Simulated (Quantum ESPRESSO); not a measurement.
# MnIr (R-3m) in Quantum ESPRESSO: reference runs

How does MnIr come out in PBEsol? The cell is run as given.

Program: Quantum ESPRESSO 7.5. These are calculated values, not measurements. Logs are shortened: lines on timing, memory, paths and dates and some standing lists are left out, and cuts for length are marked.

## Step 1: Starting point

Symmetry: R-3m, No. 166, trigonal system. The conventional cell has a = 2.649 Å, b = 2.649 Å, c = 12.720 Å, α = 90.00°, β = 90.00°, γ = 120.00°. Ir (site symmetry -3m) has 6 Mn at 2.61 Å and 6 Ir at 2.65 Å as nearest neighbours. Mn (site symmetry -3m) is surrounded by 6 Ir at 2.61 Å and 6 Mn at 2.65 Å.

The cell comes from a database or a generator and needn't be the stable form of this composition.

## Step 2: Single point, PBEsol, collinear spin, ferromagnetic start

pw.in reads:

```
&CONTROL
  calculation = 'scf'
  prefix = 'pwscf'
  outdir = './tmp'
  pseudo_dir = './pseudo'
  tprnfor = .true.
  tstress = .true.
  disk_io = 'low'
/
&SYSTEM
  ibrav = 0
  celldm(1) = 8
  nat = 2
  ntyp = 2
  ecutwfc = 45
  ecutrho = 360
  nbnd = 25
  occupations = 'smearing'
  smearing = 'fd'
  degauss = 0.00367493
  nspin = 2
  starting_magnetization(1) = 0.04
  starting_magnetization(2) = 0.2667
/
&ELECTRONS
  conv_thr = 4d-10
  electron_maxstep = 120
  mixing_beta = 0.3
/
ATOMIC_SPECIES
Ir   192.2170 ir_pbesol_v1.2.uspp.F.UPF
Mn    54.9380 mn_pbesol_v1.5.uspp.F.UPF
CELL_PARAMETERS alat
  0.3128906259114   0.1806474870901   1.0015221111528
 -0.3128906259114   0.1806474870901   1.0015221111528
  0.0000000000000  -0.3612949742039   1.0015221111528
ATOMIC_POSITIONS crystal
Ir     0.0000000000    0.0000000000    0.0000000000
Mn     0.5000000000    0.5000000000    0.5000000000
K_POINTS automatic
12 12 12 0 0 0
```

pp_density.in reads:

```
&INPUTPP
  prefix = 'pwscf'
  outdir = './tmp'
  filplot = 'density.dat'
  plot_num = 0
/
&PLOT
  nfile = 1
  filepp(1) = 'density.dat'
  iflag = 3
  output_format = 6
  fileout = 'density.cube'
/
```

pp_potential.in reads:

```
&INPUTPP
  prefix = 'pwscf'
  outdir = './tmp'
  filplot = 'potential.dat'
  plot_num = 11
/
&PLOT
  nfile = 1
  filepp(1) = 'potential.dat'
  iflag = 3
  output_format = 6
  fileout = 'potential.cube'
/
```

pp_spin.in reads:

```
&INPUTPP
  prefix = 'pwscf'
  outdir = './tmp'
  filplot = 'spin.dat'
  plot_num = 6
/
&PLOT
  nfile = 1
  filepp(1) = 'spin.dat'
  iflag = 3
  output_format = 6
  fileout = 'spin.cube'
/
```

Potentials or basis: GBRV 1.5 PBEsol.

On the command line:

```console
OMP_NUM_THREADS=1 mpirun -n 2 pw.x -nk 2 -in pw.in > pw.out
OMP_NUM_THREADS=1 mpirun -n 1 pp.x -in pp_density.in > pp_density.out
OMP_NUM_THREADS=1 mpirun -n 1 pp.x -in pp_potential.in > pp_potential.out
OMP_NUM_THREADS=1 mpirun -n 1 pp.x -in pp_spin.in > pp_spin.out
```

pw.out:

```text
This program is part of the open-source Quantum ESPRESSO suite
     for quantum simulation of materials; please cite
         "P. Giannozzi et al., J. Phys.:Condens. Matter 21 395502 (2009);
         "P. Giannozzi et al., J. Phys.:Condens. Matter 29 465901 (2017);
         "P. Giannozzi et al., J. Chem. Phys. 152 154105 (2020);
     in publications or presentations arising from this work. More details at

     Message from routine setup:
     using ibrav=0 with symmetry is DISCOURAGED, use correct ibrav instead

     K-points division:     npool     =       2
     Subspace diagonalization in iterative solution of the eigenvalue problem:
     a serial algorithm will be used

     G-vector sticks info
     --------------------
     sticks:   dense  smooth     PW     G-vecs:    dense   smooth      PW
     Sum        1171     585    211                20065     7133    1521

     Using Slab Decomposition

     bravais-lattice index     =            0
     lattice parameter (alat)  =       8.0000  a.u.
     unit-cell volume          =     173.9027 (a.u.)^3
     number of atoms/cell      =            2
     number of atomic types    =            2
     number of electrons       =        30.00
     number of Kohn-Sham states=           25
     kinetic-energy cutoff     =      45.0000  Ry
     charge density cutoff     =     360.0000  Ry
     scf convergence threshold =      4.0E-10
     mixing beta               =       0.3000
     number of iterations used =            8  plain     mixing
     Exchange-correlation= SLA  PW   PSX  PSC
                           (   1   4  10   8   0   0   0)

     celldm(1)=   8.000000  celldm(2)=   0.000000  celldm(3)=   0.000000
     celldm(4)=   0.000000  celldm(5)=   0.000000  celldm(6)=   0.000000

     crystal axes: (cart. coord. in units of alat)
               a(1) = (   0.312891   0.180647   1.001522 )
               a(2) = (  -0.312891   0.180647   1.001522 )
               a(3) = (   0.000000  -0.361295   1.001522 )

     reciprocal axes: (cart. coord. in units 2 pi/alat)
               b(1) = (  1.598002  0.922607  0.332827 )
               b(2) = ( -1.598002  0.922607  0.332827 )
               b(3) = (  0.000000 -1.845214  0.332827 )

     PseudoPot. # 1 for Ir read from file:
     ir_pbesol_v1.2.uspp.F.UPF
     Pseudo is Ultrasoft + core correction, Zval = 15.0
     Generated by new atomic code, or converted to UPF format
     Using radial grid of  983 points,  7 beta functions with:
                l(1) =   0
                l(2) =   0
                l(3) =   1
                l(4) =   1
                l(5) =   1
                l(6) =   2
                l(7) =   2
     Q(r) pseudized with  8 coefficients,  rinner =    1.400   1.400   1.400
                                                       1.400   1.400

     PseudoPot. # 2 for Mn read from file:
     mn_pbesol_v1.5.uspp.F.UPF
     Pseudo is Ultrasoft + core correction, Zval = 15.0
     Generated by new atomic code, or converted to UPF format
     Using radial grid of  859 points,  6 beta functions with:
                l(1) =   0
                l(2) =   0
                l(3) =   1
                l(4) =   1
                l(5) =   2
                l(6) =   2
     Q(r) pseudized with  8 coefficients,  rinner =    0.950   0.950   0.950
                                                       0.950   0.950

     atomic species   valence    mass     pseudopotential
     Ir               15.00   192.21700     Ir( 1.00)
     Mn               15.00    54.93800     Mn( 1.00)

     Starting magnetic structure
     atomic species   magnetization
     Ir              0.040
     Mn              0.267

     12 Sym. Ops., with inversion, found

   Cartesian axes

     site n.     atom                  positions (alat units)
         1        Ir     tau(   1) = (   0.0000000   0.0000000   0.0000000  )
         2        Mn     tau(   2) = (   0.0000000  -0.0000000   1.5022832  )

     number of k points=   189  Fermi-Dirac smearing, width (Ry)=  0.0037

     Number of k-points >= 100: set verbosity='high' to print them.

     Dense  grid:    20065 G-vectors     FFT dimensions: (  54,  54,  54)

     Smooth grid:     7133 G-vectors     FFT dimensions: (  40,  40,  40)

     Check: negative core charge=   -0.000012
     Generating pointlists ...
     new r_m :   0.2547 (alat units)  2.0377 (a.u.) for type    1
     new r_m :   0.2547 (alat units)  2.0377 (a.u.) for type    2

     Initial potential from superposition of free atoms

     starting charge      28.9999, renormalised to      30.0000

     negative rho (up, down):  1.919E-01 1.774E-01
     Starting wfcs are   25 randomized atomic wfcs

     Self-consistent Calculation

     iteration #  1     ecut=    45.00 Ry     beta= 0.30
     Davidson diagonalization with overlap
     ethr =  1.00E-02,  avg # of iterations =  5.3

     negative rho (up, down):  1.721E-01 1.616E-01

     total energy              =    -392.46068443 Ry
     estimated scf accuracy    <       2.22595619 Ry

     total magnetization       =     2.05 Bohr mag/cell
     absolute magnetization    =     2.27 Bohr mag/cell

     iteration #  2     ecut=    45.00 Ry     beta= 0.30
     Davidson diagonalization with overlap
     ethr =  7.42E-03,  avg # of iterations =  1.4

     negative rho (up, down):  1.715E-01 1.621E-01

     total energy              =    -392.40578010 Ry
     estimated scf accuracy    <       1.60666030 Ry

     total magnetization       =     2.45 Bohr mag/cell
     absolute magnetization    =     2.49 Bohr mag/cell

     iteration #  3     ecut=    45.00 Ry     beta= 0.30
     Davidson diagonalization with overlap
     ethr =  5.36E-03,  avg # of iterations =  1.1

     negative rho (up, down):  1.641E-01 1.564E-01
[... 196 lines left out ...]
     total magnetization       =     1.23 Bohr mag/cell
     absolute magnetization    =     1.42 Bohr mag/cell

     iteration # 20     ecut=    45.00 Ry     beta= 0.30
     Davidson diagonalization with overlap
     ethr =  3.35E-12,  avg # of iterations =  1.6

     negative rho (up, down):  1.538E-01 1.556E-01

     total energy              =    -392.74802931 Ry
     estimated scf accuracy    <          4.7E-10 Ry

     total magnetization       =     1.23 Bohr mag/cell
     absolute magnetization    =     1.42 Bohr mag/cell

     iteration # 21     ecut=    45.00 Ry     beta= 0.30
     Davidson diagonalization with overlap
     ethr =  1.56E-12,  avg # of iterations =  1.9

     negative rho (up, down):  1.538E-01 1.556E-01

     Magnetic moment per site  (integrated on atomic sphere of radius R)
     atom   1 (R=0.255)  charge= 12.5109  magn= -0.0685
     atom   2 (R=0.255)  charge= 13.6267  magn=  1.2849

     End of self-consistent calculation

     Number of k-points >= 100: set verbosity='high' to print the bands.

     the Fermi energy is    21.7859 ev

!    total energy              =    -392.74802931 Ry
     estimated scf accuracy    <          6.4E-11 Ry
     smearing contrib. (-TS)   =      -0.00154512 Ry
     internal energy E=F+TS    =    -392.74648419 Ry

     The total energy is F=E-TS. E is the sum of the following terms:
     one-electron contribution =     -91.78402091 Ry
     hartree contribution      =      68.84664291 Ry
     xc contribution           =     -76.44765734 Ry
     ewald contribution        =    -293.36144885 Ry

     total magnetization       =     1.23 Bohr mag/cell
     absolute magnetization    =     1.42 Bohr mag/cell

     convergence has been achieved in  21 iterations

     negative rho (up, down):  1.538E-01 1.556E-01

     Forces acting on atoms (cartesian axes, Ry/au):

     atom    1 type  1   force =     0.00000000    0.00000000    0.00000000
     atom    2 type  2   force =    -0.00000000   -0.00000000   -0.00000000

     Total force =     0.000000     Total SCF correction =     0.000000

     Computing stress (Cartesian axis) and pressure

     negative rho (up, down):  1.538E-01 1.556E-01
          total   stress  (Ry/bohr**3)                   (kbar)     P=      -75.99
  -0.00049667  -0.00000000   0.00000000          -73.06       -0.00        0.00
  -0.00000000  -0.00049667  -0.00000000           -0.00      -73.06       -0.00
  -0.00000000  -0.00000000  -0.00055639           -0.00       -0.00      -81.85

=------------------------------------------------------------------------------=
   JOB DONE.
=------------------------------------------------------------------------------=
```

pp_density.out:

```text
This program is part of the open-source Quantum ESPRESSO suite
     for quantum simulation of materials; please cite
         "P. Giannozzi et al., J. Phys.:Condens. Matter 21 395502 (2009);
         "P. Giannozzi et al., J. Phys.:Condens. Matter 29 465901 (2017);
         "P. Giannozzi et al., J. Chem. Phys. 152 154105 (2020);
     in publications or presentations arising from this work. More details at

     IMPORTANT: XC functional enforced from input :
     Exchange-correlation= PBESOL
                           (   1   4  10   8   0   0   0)
     Any further DFT definition will be discarded
     Please, verify this is what you really want

     G-vector sticks info
     --------------------
     sticks:   dense  smooth     PW     G-vecs:    dense   smooth      PW
     Sum        1171     585    211                20065     7133    1521

     Using Slab Decomposition

     Check: negative core charge=   -0.000012

     negative rho (up, down):  1.538E-01 1.556E-01

     Calling punch_plot, plot_num =   0
     Writing data to file  density.dat
     Reading data from file  density.dat

     Writing data to be plotted to file density.cube
     Plot Type: 3D                     Output format: Gaussian cube

=------------------------------------------------------------------------------=
   JOB DONE.
=------------------------------------------------------------------------------=
```

pp_potential.out:

```text
This program is part of the open-source Quantum ESPRESSO suite
     for quantum simulation of materials; please cite
         "P. Giannozzi et al., J. Phys.:Condens. Matter 21 395502 (2009);
         "P. Giannozzi et al., J. Phys.:Condens. Matter 29 465901 (2017);
         "P. Giannozzi et al., J. Chem. Phys. 152 154105 (2020);
     in publications or presentations arising from this work. More details at

     IMPORTANT: XC functional enforced from input :
     Exchange-correlation= PBESOL
                           (   1   4  10   8   0   0   0)
     Any further DFT definition will be discarded
     Please, verify this is what you really want

     G-vector sticks info
     --------------------
     sticks:   dense  smooth     PW     G-vecs:    dense   smooth      PW
     Sum        1171     585    211                20065     7133    1521

     Using Slab Decomposition

     Check: negative core charge=   -0.000012

     negative rho (up, down):  1.538E-01 1.556E-01

     Calling punch_plot, plot_num =  11
     Writing data to file  potential.dat
     Reading data from file  potential.dat

     Writing data to be plotted to file potential.cube
     Plot Type: 3D                     Output format: Gaussian cube

=------------------------------------------------------------------------------=
   JOB DONE.
=------------------------------------------------------------------------------=
```

Wall time 4.1 min (2 MPI ranks of Arm Neoverse V2, shared host); peak memory 0.4 GiB.

Results:

```yaml
Free_energy: -5343.6092 eV
Pressure: -7.6 GPa
Band_gap_on_the_k_mesh: none (metal or under the smearing width)
Net_moment: 1.23 μB per cell
Absolute_moment: 1.42 μB per cell
Site_moments: Ir -0.07; Mn +1.28 μB
Valence_electrons_inside_the_program's_atomic_spheres: Ir 12.51; Mn 13.63
```

Spin-orbit coupling is left out, which matters for the levels of Ir.
